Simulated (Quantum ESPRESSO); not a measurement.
# MnAu (P4/mmm) in Quantum ESPRESSO: notebook, part 2 of 2

Quantum ESPRESSO 7.5.

### Step 4. Relaxation of cell and atoms, PBEsol, collinear spin, ferromagnetic start, target pressure 20 GPa, at which the enthalpy is minimised

pw.in

```
&CONTROL
  calculation = 'vc-relax'
  prefix = 'pwscf'
  outdir = './tmp'
  pseudo_dir = './pseudo'
  tprnfor = .true.
  tstress = .true.
  disk_io = 'low'
  nstep = 40
  forc_conv_thr = 0.0004
  etot_conv_thr = 1d-05
/
&SYSTEM
  ibrav = 0
  celldm(1) = 8
  nat = 2
  ntyp = 2
  ecutwfc = 52
  ecutrho = 414
  nbnd = 23
  occupations = 'smearing'
  smearing = 'fd'
  degauss = 0.00367493
  nspin = 2
  starting_magnetization(1) = 0
  starting_magnetization(2) = 0.2667
/
&ELECTRONS
  conv_thr = 4d-10
  electron_maxstep = 120
  mixing_beta = 0.3
/
&IONS
  ion_dynamics = 'bfgs'
/
&CELL
  cell_dynamics = 'bfgs'
  press = 200
  press_conv_thr = 0.3
/
ATOMIC_SPECIES
Au   196.9666 au_pbesol_v1.uspp.F.UPF
Mn    54.9380 mn_pbesol_v1.5.uspp.F.UPF
CELL_PARAMETERS alat
  0.7532271170934   0.0000000000000   0.0000000000000
  0.0000000000000   0.7532271170934   0.0000000000000
  0.0000000000000   0.0000000000000   0.7818418225040
ATOMIC_POSITIONS crystal
Au     0.0000000000    0.0000000000    0.0000000000
Mn     0.5000000000    0.5000000000    0.5000000000
K_POINTS automatic
7 7 7 0 0 0
```

Potentials or basis: GBRV 1.5 PBEsol.

Run with:

```sh
> OMP_NUM_THREADS=1 mpirun -n 2 pw.x -nk 2 -in pw.in > pw.out
```

pw.out:

```text
This program is part of the open-source Quantum ESPRESSO suite
     for quantum simulation of materials; please cite
[... 6 lines left out ...]
     using ibrav=0 with symmetry is DISCOURAGED, use correct ibrav instead

     K-points division:     npool     =       2
     Subspace diagonalization in iterative solution of the eigenvalue problem:
     a serial algorithm will be used

     G-vector sticks info
     --------------------
     sticks:   dense  smooth     PW     G-vecs:    dense   smooth      PW
     Sum        1201     593    185                32281    11461    1959

     Using Slab Decomposition

     bravais-lattice index     =            0
     lattice parameter (alat)  =       8.0000  a.u.
     unit-cell volume          =     227.1124 (a.u.)^3
     number of atoms/cell      =            2
     number of atomic types    =            2
     number of electrons       =        26.00
     number of Kohn-Sham states=           23
     kinetic-energy cutoff     =      52.0000  Ry
     charge density cutoff     =     414.0000  Ry
     scf convergence threshold =      4.0E-10
     mixing beta               =       0.3000
     number of iterations used =            8  plain     mixing
     energy convergence thresh.=      1.0E-05
     force convergence thresh. =      4.0E-04
     press convergence thresh. =      3.0E-01
     Exchange-correlation= SLA  PW   PSX  PSC
                           (   1   4  10   8   0   0   0)
     nstep                     =           40

     celldm(1)=   8.000000  celldm(2)=   0.000000  celldm(3)=   0.000000
     celldm(4)=   0.000000  celldm(5)=   0.000000  celldm(6)=   0.000000

     crystal axes: (cart. coord. in units of alat)
               a(1) = (   0.753227   0.000000   0.000000 )
               a(2) = (   0.000000   0.753227   0.000000 )
               a(3) = (   0.000000   0.000000   0.781842 )

     reciprocal axes: (cart. coord. in units 2 pi/alat)
               b(1) = (  1.327621  0.000000  0.000000 )
               b(2) = (  0.000000  1.327621  0.000000 )
               b(3) = (  0.000000  0.000000  1.279031 )

     PseudoPot. # 1 for Au read from file:
     au_pbesol_v1.uspp.F.UPF
     Pseudo is Ultrasoft + core correction, Zval = 11.0
     Generated by new atomic code, or converted to UPF format
[... 84 lines left out ...]
        k(   40) = (   0.5689803   0.5689803   0.5481562), wk =   0.0233236

     Dense  grid:    32281 G-vectors     FFT dimensions: (  40,  40,  45)

     Smooth grid:    11461 G-vectors     FFT dimensions: (  27,  27,  30)

     Check: negative core charge=   -0.000017
     Generating pointlists ...
     new r_m :   0.2725 (alat units)  2.1802 (a.u.) for type    1
     new r_m :   0.2725 (alat units)  2.1802 (a.u.) for type    2

     Initial potential from superposition of free atoms

     starting charge      25.4998, renormalised to      26.0000
     Starting wfcs are   22 randomized atomic wfcs +    1 random wfcs

     Self-consistent Calculation

     iteration #  1     ecut=    52.00 Ry     beta= 0.30
     Davidson diagonalization with overlap
     ethr =  1.00E-02,  avg # of iterations =  4.6

     total energy              =    -325.71767314 Ry
     estimated scf accuracy    <       0.62305554 Ry
[... 103 lines left out ...]
     total magnetization       =     4.30 Bohr mag/cell
     absolute magnetization    =     4.40 Bohr mag/cell

[... 120 further cycles ...]
     iteration #  4     ecut=    52.00 Ry     beta= 0.30
     Davidson diagonalization with overlap
     ethr =  5.82E-05,  avg # of iterations =  1.8

     negative rho (up, down):  0.000E+00 2.026E-05
[... 103 lines left out ...]
     iteration # 13     ecut=    52.00 Ry     beta= 0.30
     Davidson diagonalization with overlap
     ethr =  1.05E-12,  avg # of iterations =  2.0

     negative rho (up, down):  0.000E+00 5.771E-05

     Magnetic moment per site  (integrated on atomic sphere of radius R)
     atom   1 (R=0.255)  charge=  8.7252  magn=  0.1392
     atom   2 (R=0.255)  charge= 13.5118  magn=  3.5305

     End of self-consistent calculation

 ------ SPIN UP ------------

          k = 0.0000 0.0000 0.0000 (  1213 PWs)   bands (ev):

   -62.9016 -31.7560 -31.7560 -31.7556   7.4656  10.5625  10.5626  13.1529
    13.1563  13.1563  15.8353  15.8384  16.9712  16.9712  16.9721  24.8180
    24.8180  24.8351  32.2845  33.0488  33.0582  36.3290  36.3329
[... 231 lines left out ...]
   -62.8909 -31.7963 -31.7963 -31.7959  11.1455  11.2981  11.2993  13.7594
    13.7604  13.8548  15.1279  15.1304  16.5141  16.5159  21.2842  23.5774
    23.9040  23.9050  25.2471  26.9833  26.9872  28.5646  37.6877

 ------ SPIN DOWN ----------

          k = 0.0000 0.0000 0.0000 (  1213 PWs)   bands (ev):

   -58.9016 -27.8484 -27.8484 -27.8481   7.8486  10.9038  10.9044  13.5650
    13.5679  13.5679  18.7370  18.7404  20.0706  20.0707  20.0707  25.3594
    25.3594  25.3766  33.3892  34.2306  34.2406  36.5194  36.5223
[... 231 lines left out ...]
   -58.8891 -27.8969 -27.8968 -27.8964  11.3882  11.5141  11.5154  14.4379
    14.4398  15.6183  16.7258  16.7275  20.2090  20.2102  22.5539  24.2346
    25.2413  25.2426  26.6052  27.8750  27.8788  29.4301  37.8267

     the Fermi energy is    18.0945 ev

!    total energy              =    -325.80481497 Ry
     estimated scf accuracy    <          3.3E-12 Ry
     smearing contrib. (-TS)   =      -0.00091564 Ry
     internal energy E=F+TS    =    -325.80389933 Ry

     The total energy is F=E-TS. E is the sum of the following terms:
     one-electron contribution =     -85.54114101 Ry
     hartree contribution      =      65.47784382 Ry
     xc contribution           =     -88.53359501 Ry
     ewald contribution        =    -217.20700714 Ry

     total magnetization       =     3.79 Bohr mag/cell
     absolute magnetization    =     3.89 Bohr mag/cell

     convergence has been achieved in  13 iterations

     negative rho (up, down):  0.000E+00 5.771E-05

     Forces acting on atoms (cartesian axes, Ry/au):

     atom    1 type  1   force =     0.00000000    0.00000000    0.00000000
     atom    2 type  2   force =     0.00000000    0.00000000    0.00000000

     Total force =     0.000000     Total SCF correction =     0.000000

     Computing stress (Cartesian axis) and pressure

     negative rho (up, down):  0.000E+00 5.771E-05
          total   stress  (Ry/bohr**3)                   (kbar)     P=      199.25
   0.00135413   0.00000000   0.00000000          199.20        0.00        0.00
   0.00000000   0.00135413   0.00000000            0.00      199.20        0.00
   0.00000000   0.00000000   0.00135524            0.00        0.00      199.36

=------------------------------------------------------------------------------=
   JOB DONE.
=------------------------------------------------------------------------------=
```

Results:

* Free energy: -4432.8003 eV
* Relaxed volume: 14.00 Å³/atom
* Relaxed cell: a = 3.037 Å, b = 3.037 Å, c = 3.035 Å, α = 90.00°, β = 90.00°, γ = 90.00°
* Space group after relaxing (to 0.05 Å): Pm-3m (No. 221)
* Energy change on relaxing (the enthalpy is what falls): +73.6 meV/atom
* Ionic steps: 13
* Pressure after relaxing: 19.9 GPa
* Band gap on the k mesh: none (metal or under the smearing width)
* Net moment: 3.79 μB per cell
* Absolute moment: 3.89 μB per cell
* Site moments: Au +0.14; Mn +3.53 μB
* Valence electrons inside the program's atomic spheres: Au 8.73; Mn 13.51

The path:
```
step  energy change (eV)  largest force (eV/Å)  pressure (GPa)  volume (Å³)
   1              0.0000                0.0000           -7.12        33.65
   2              0.0296                0.0000           11.36        29.21
   3              0.2158                0.0000           24.60        27.52
   4              0.1377                0.0000           19.65        28.08
   5              0.1426                0.0000           19.97        28.04
   6              0.1461                0.0000           20.17        28.02
   7              0.1484                0.0000           20.30        28.00
   8              0.1511                0.0000           20.44        27.97
   9              0.1542                0.0000           20.59        27.95
  10              0.1577                0.0000           20.76        27.92
  11              0.1590                0.0000           20.81        27.90
  12              0.1550                0.0000           20.53        27.93
  13              0.1473                0.0000           20.00        28.00
```

Final structure:
```
CELL_PARAMETERS angstrom
3.03697 0.00000 0.00000
0.00000 3.03697 0.00000
0.00000 0.00000 3.03539
ATOMIC_POSITIONS crystal
Au 0.00000 0.00000 0.00000
Mn 0.50000 0.50000 0.50000
```

Caveat: the volume moved by over 15 % at a fixed basis, so the end points are rough.

### Step 5. Relaxation of cell and atoms, PBEsol, collinear spin, ferromagnetic start, target pressure 30 GPa, at which the enthalpy is minimised

Changes to pw.in since step 4:

```diff
@@ -14,3 +14,2 @@
   ibrav = 0
-  celldm(1) = 8
   nat = 2
@@ -37,3 +36,3 @@
   cell_dynamics = 'bfgs'
-  press = 200
+  press = 300
   press_conv_thr = 0.3
@@ -43,9 +42,9 @@
 Mn    54.9380 mn_pbesol_v1.5.uspp.F.UPF
-CELL_PARAMETERS alat
-  0.7532271170934   0.0000000000000   0.0000000000000
-  0.0000000000000   0.7532271170934   0.0000000000000
-  0.0000000000000   0.0000000000000   0.7818418225040
-ATOMIC_POSITIONS crystal
+CELL_PARAMETERS angstrom
+   3.1887250000    0.0000000000    0.0000000000
+   0.0000000000    3.1887250000    0.0000000000
+   0.0000000000    0.0000000000    3.3098630000
+ATOMIC_POSITIONS angstrom
 Au     0.0000000000    0.0000000000    0.0000000000
-Mn     0.5000000000    0.5000000000    0.5000000000
+Mn     1.5943625000    1.5943625000    1.6549315000
 K_POINTS automatic
```

Potentials or basis: GBRV 1.5 PBEsol.

Run with:

```sh
> OMP_NUM_THREADS=1 mpirun -n 2 pw.x -nk 2 -in pw.in > pw.out
```

pw.out:

```text
This program is part of the open-source Quantum ESPRESSO suite
     for quantum simulation of materials; please cite
[... 6 lines left out ...]
     using ibrav=0 with symmetry is DISCOURAGED, use correct ibrav instead

     K-points division:     npool     =       2
     Subspace diagonalization in iterative solution of the eigenvalue problem:
     a serial algorithm will be used

     G-vector sticks info
     --------------------
     sticks:   dense  smooth     PW     G-vecs:    dense   smooth      PW
     Sum        1201     593    185                32281    11461    1959

     Using Slab Decomposition

     bravais-lattice index     =            0
     lattice parameter (alat)  =       6.0258  a.u.
[... 613 lines left out ...]
          k = 0.0000 0.0000 0.0000 (  1189 PWs)   bands (ev):

   -58.0605 -27.0102 -27.0102 -27.0097   8.4017  11.4563  11.4569  14.2967
    14.3006  14.3006  19.5565  19.5610  20.9689  20.9691  20.9691  26.3830
    26.3830  26.4045  34.9132  35.5367  35.5494  37.5188  37.5275
[... 231 lines left out ...]
   -58.0455 -27.0667 -27.0667 -27.0661  12.0063  12.1386  12.1402  15.2077
    15.2101  16.3290  17.4899  17.4923  21.0809  21.0825  23.6581  25.3463
    26.3272  26.3289  27.7475  29.0298  29.0346  30.6021  38.5504

     the Fermi energy is    18.9009 ev

!    total energy              =    -325.79323940 Ry
     estimated scf accuracy    <          1.3E-12 Ry
     smearing contrib. (-TS)   =      -0.00083569 Ry
     internal energy E=F+TS    =    -325.79240371 Ry

     The total energy is F=E-TS. E is the sum of the following terms:
     one-electron contribution =     -81.55439263 Ry
     hartree contribution      =      64.26139695 Ry
     xc contribution           =     -88.60069820 Ry
     ewald contribution        =    -219.89870984 Ry

     total magnetization       =     3.78 Bohr mag/cell
     absolute magnetization    =     3.85 Bohr mag/cell

     convergence has been achieved in  14 iterations

     negative rho (up, down):  0.000E+00 4.485E-05

     Forces acting on atoms (cartesian axes, Ry/au):

     atom    1 type  1   force =     0.00000000    0.00000000    0.00000000
     atom    2 type  2   force =     0.00000000    0.00000000    0.00000000

     Total force =     0.000000     Total SCF correction =     0.000000

     Computing stress (Cartesian axis) and pressure

     negative rho (up, down):  0.000E+00 4.485E-05
          total   stress  (Ry/bohr**3)                   (kbar)     P=      299.41
   0.00203452   0.00000000   0.00000000          299.29        0.00        0.00
   0.00000000   0.00203452   0.00000000            0.00      299.29        0.00
   0.00000000   0.00000000   0.00203693            0.00        0.00      299.64

=------------------------------------------------------------------------------=
   JOB DONE.
=------------------------------------------------------------------------------=
```

What came out:

- Free energy: -4432.6428 eV
- Relaxed volume: 13.49 Å³/atom
- Relaxed cell: a = 3.000 Å, b = 3.000 Å, c = 2.998 Å, α = 90.00°, β = 90.00°, γ = 90.00°
- Space group after relaxing (to 0.05 Å): Pm-3m (No. 221)
- Energy change on relaxing (the enthalpy is what falls): +152.3 meV/atom
- Ionic steps: 18
- Pressure after relaxing: 29.9 GPa
- Band gap on the k mesh: none (metal or under the smearing width)
- Net moment: 3.78 μB per cell
- Absolute moment: 3.85 μB per cell
- Site moments: Au +0.16; Mn +3.48 μB
- Valence electrons inside the program's atomic spheres: Au 8.66; Mn 13.51

The path:
| step | energy change (eV) | largest force (eV/Å) | pressure (GPa) | volume (Å³) |
| --- | --- | --- | --- | --- |
| 1 | 0.0000 | 0.0000 | -7.11 | 33.65 |
| 2 | 0.1916 | 0.0000 | 23.14 | 27.68 |
| 3 | 0.3799 | 0.0000 | 33.59 | 26.61 |
| 4 | 0.3091 | 0.0000 | 29.91 | 26.97 |
| 5 | 0.3103 | 0.0000 | 30.00 | 26.96 |
| 6 | 0.3118 | 0.0000 | 30.10 | 26.95 |
| 7 | 0.3137 | 0.0000 | 30.24 | 26.94 |
| 8 | 0.3164 | 0.0000 | 30.45 | 26.93 |
| 9 | 0.3205 | 0.0000 | 30.74 | 26.90 |
| 10 | 0.3263 | 0.0000 | 31.14 | 26.87 |
| 11 | 0.3349 | 0.0000 | 31.69 | 26.82 |
| 12 | 0.3332 | 0.0000 | 31.59 | 26.83 |
| 13 | 0.3264 | 0.0000 | 31.21 | 26.87 |
| 14 | 0.3175 | 0.0000 | 30.71 | 26.91 |
| 15 | 0.3107 | 0.0000 | 30.34 | 26.95 |
| 16 | 0.3054 | 0.0000 | 30.04 | 26.98 |
| 17 | 0.3042 | 0.0000 | 29.97 | 26.98 |
| 18 | 0.3045 | 0.0000 | 29.99 | 26.98 |

Final structure:
```yaml
crystal:
  lattice:
    - [2.99991, 0.00000, 0.00000]
    - [0.00000, 2.99991, 0.00000]
    - [0.00000, 0.00000, 2.99800]
  atoms:
    - { symbol: Au, position: [0.00000, 0.00000, 0.00000] }
    - { symbol: Mn, position: [0.50000, 0.50000, 0.50000] }
```

Levels at points of the mesh, in eV from the Fermi level:
Spin up:
```tsv
k point	band 12	band 13	band 14	band 15	band 16	band 17	band 18	band 19
(0.00, 0.00, 0.00)	-2.19	-0.99	-0.99	-0.99	6.92	6.92	6.94	14.91
```
Spin down:
| k point | band 7 | band 8 | band 9 | band 10 | band 11 | band 12 | band 13 | band 14 | band 15 | band 16 |
| --- | --- | --- | --- | --- | --- | --- | --- | --- | --- | --- |
| (0.00, 0.00, 0.00) | -7.44 | -4.60 | -4.60 | -4.60 | 0.66 | 0.66 | 2.07 | 2.07 | 2.07 | 7.48 |

Caveat: the volume moved by over 15 % at a fixed basis, so the end points are rough. Spin-orbit coupling is left out, which matters for the levels of Au.

### Step 6. Summary

| cell | gap on the mesh (eV) | pressure (GPa) | moment (μB) |
| --- | --- | --- | --- |
| relaxed to 5 GPa | none | 4.9 | 4.15 |
| relaxed to 10 GPa | none | 10.0 | 3.75 |
| relaxed to 20 GPa | none | 19.9 | 3.79 |
| relaxed to 30 GPa | none | 29.9 | 3.78 |

Alike in all rows: task relaxation of cell and atoms; level PBEsol; potentials or basis GBRV 1.5 PBEsol; spin collinear, ferromagnetic start; k mesh 7 × 7 × 7; cutoff (eV) 707; smearing fermi-dirac 0.05 eV.

Caveats: the volume moved by over 15 % at a fixed basis, so the end points are rough (some runs).

Total energies depend on the potentials used, so only differences within one code and one set of settings carry meaning.
